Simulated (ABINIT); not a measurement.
CrB2:

```xyz
3
Lattice="2.9700 0.0000 0.0000 -1.4850 2.5721 0.0000 0.0000 0.0000 3.0700" Properties=species:S:1:pos:R:3 pbc="T T T"
Cr    0.0000    0.0000    0.0000
B     1.4850    0.8574    1.5350
B     0.0000    1.7147    1.5350
```

Base run:

* Program: ABINIT 10.8.3 (patched build)
* Functional: LDA
* Potentials or basis: JTH PAW PBE v2.0
* Cutoff: 626 eV
* k mesh: 10 × 10 × 9
* Occupations: fermi-dirac, width 0.05 eV
* Spin: collinear spin, ferromagnetic start
* Starting moments: [3.0, 0.0, 0.0] μB
* Hubbard terms: Cr d U = 2 eV

Its results: band gap on the k mesh none (metal or under the smearing width); pressure -7.6 GPa; net moment 1.98 μB per cell; site moments Cr +2.00; B -0.05 μB.

Q: The run is repeated on the same cell with these changes: hubbard terms from Cr d U = 2 eV to Cr d U = 8 eV. What comes out?

A: Band gap on the k mesh none (metal or under the smearing width); pressure 15.0 GPa; net moment 2.72 μB per cell; site moments Cr +2.89; B -0.12 μB.

Caveats: the PAW data sets were made with another functional, which shifts forces and pressure a little; a cell with one magnetic atom can't hold antiferromagnetic order, which such compounds often take; the U is typed as a test and isn't derived for this compound; the atomic spheres overlap.

Of two timed runs behind this (LDA+U single point; inputs of 3 atoms), the shorter needed 91 s of wall time and the longer 93 s, on one thread of Arm Neoverse V1. Launch command: `abinit run.abi > log 2>&1`. The hosts were shared with other jobs, which can slow a run.
